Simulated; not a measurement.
**HfS2 under changes of volume**

One of the cells (23.157 Å³/atom); the others are scaled copies at fixed shape and fractional positions:

```
Hf S
1.0
     3.63966    0.00000    0.00000
    -1.81983    3.15204    0.00000
     0.00000    0.00000    6.05556
Hf S
1 2
Direct
  0.00000 0.00000 0.00000
  0.33333 0.66667 0.23605
  0.66667 0.33333 0.76395
```

The cell is a database's computed one.

| Quantity | Value |
| --- | --- |
| Program | unnamed code |
| Functional | PBEsol |
| Potentials or basis | built-in PAW |
| Cutoff | 420 eV (not typed: the program's choice for these potentials) |
| k mesh | 8 × 8 × 5 |
| Occupations | fermi-dirac, width 0.05 eV |
| Spin | no spin polarisation |

| volume (Å³/atom) | energy over the lowest point (meV/atom) | pressure (GPa) | gap on the mesh (eV) | largest force (eV/Å) |
| --- | --- | --- | --- | --- |
| 21.768 | 15.02 | 4.9 | 1.03 | 0.797 |
| 22.231 | 4.29 | 2.6 | 1.06 | 0.507 |
| 22.694 | 0.00 | 0.4 | 1.09 | 0.237 |
| 23.157 | 1.53 | -1.5 | 1.11 | 0.014 |
| 23.620 | 8.33 | -3.2 | 1.14 | 0.247 |
| 24.084 | ? | ? | ? | ? |
| 24.547 | 35.70 | -6.2 | 1.17 | 0.666 |

Q: What does the run at 24.084 Å³/atom give?

A: Energy over the lowest point 19.87 meV/atom; pressure -4.8 GPa; gap on the mesh 1.15 eV; largest force 0.464 eV/Å.

Worked out: A Birch-Murnaghan fit of order 3 (a polynomial in V^(-2/3)) to the other rows has its minimum at 22.80 Å³/atom with B0 = V·E''(V) = 97 GPa and B' = 4.1 at fixed shape and positions, which overstates the stiffness. It gives 19.88 meV/atom at 24.084 Å³/atom, against the run's 19.87, and -dE/dV = -4.8 GPa, against -4.8. A straight line through the other rows of the gap, of slope 1.18 eV per unit of ln V, gives 1.16 eV, against the run's 1.15.

Energies are extrapolated to zero smearing.

Caveats: odd divisions of the mesh miss points on the zone boundary, where band edges often lie, so the gap on the mesh can be too wide; spin-orbit coupling is left out, which moves the levels of the heavy elements; this functional lacks dispersion, which binds the layers, so the pressure and a relaxed spacing across them are unreliable; the PAW data sets come from PBE, with cores solved anew for the run's functional, which leaves a small shift of forces and pressure.

A mesh can miss the band edges.

Time and hardware: 7 timed runs behind this (PBEsol single point; inputs of 3 atoms) needed 3.7 to 4.8 s of wall time each (median 4.1 s), on one thread of Intel Xeon at 2.3 GHz. Launch command: `dft run input.yaml --threads 1 --pin off --max-ram 3584MiB --backend cpu --events-out ev --progress --plain --runs-dir out`. The hosts were shared with other jobs. The program was a development build.
